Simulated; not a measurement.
Clean, relaxed (100) surface of Al, space group Fm-3m (No. 225) (top face towards +c; atoms held fixed, by place in the list: 1, 2):

```
Al
1.0
     2.83943    0.00000    0.00000
     0.00000    2.83943    0.00000
     0.00000    0.00000   23.02333
Al
4
Direct
  0.50000 0.50000 0.36919
  0.00000 0.00000 0.45640
  0.50000 0.50000 0.54696
  0.00000 0.00000 0.63634
```

All numbers below come from an electronic-structure code, DFT PBEsol, scalar-relativistic, plane waves, PAW. Plane waves to 420 eV, a k mesh through Γ of 10×10×1 on the computed 4-atom cell and Gaussian smearing (0.10 eV); no spin polarisation. The cell repeats along c with a dipole correction in the vacuum.

The adsorption energy is E(slab + adsorbate) − E(slab) − E(free adsorbate, spin-polarised where open-shell). With the adsorbate the cell is lengthened along c to keep the vacuum.

Q: O (atom) is put at the hollow (over Al) at (0.50, 0.50) site, one adsorbate per 8.1 Å². What structure does it relax to?

A: E_ads = -7.17 eV. Contacts: O–Al 2.09 Å.

```
Al O
1.0
     2.83943    0.00000    0.00000
     0.00000    2.83943    0.00000
     0.00000    0.00000   25.02333
Al O
4 1
Direct
  0.50000 0.50000 0.33968
  0.00000 0.00000 0.41992
  0.50000 0.50000 0.50376
  0.00000 0.00000 0.59397
  0.50000 0.50000 0.61721
```

Each end is the local minimum or symmetric point that its start leads to. The slab is only 6.0 Å thick, so the energies aren't converged with thickness.

For at least one of the starts the bottom face's work function also shifts by over 0.1 eV: the slab is too thin to screen the adsorbate, so the work functions aren't converged with thickness.

Spin polarisation was left out, and a magnetic state may lie lower.

Wall time of the runs, where recorded: PBEsol cell relaxation, 1.8 s on 4 threads of Arm Neoverse V1; PBEsol relaxation (4 runs, 4 to 5 atoms), 26 s to 1.7 min each on one thread of AMD EPYC 7R43 (Zen 3); PBEsol single point, 2.3 min on 4 threads (processor not recorded). The times give a sense of scale, and aren't a controlled comparison. Some hosts were shared, and the program was a development build.
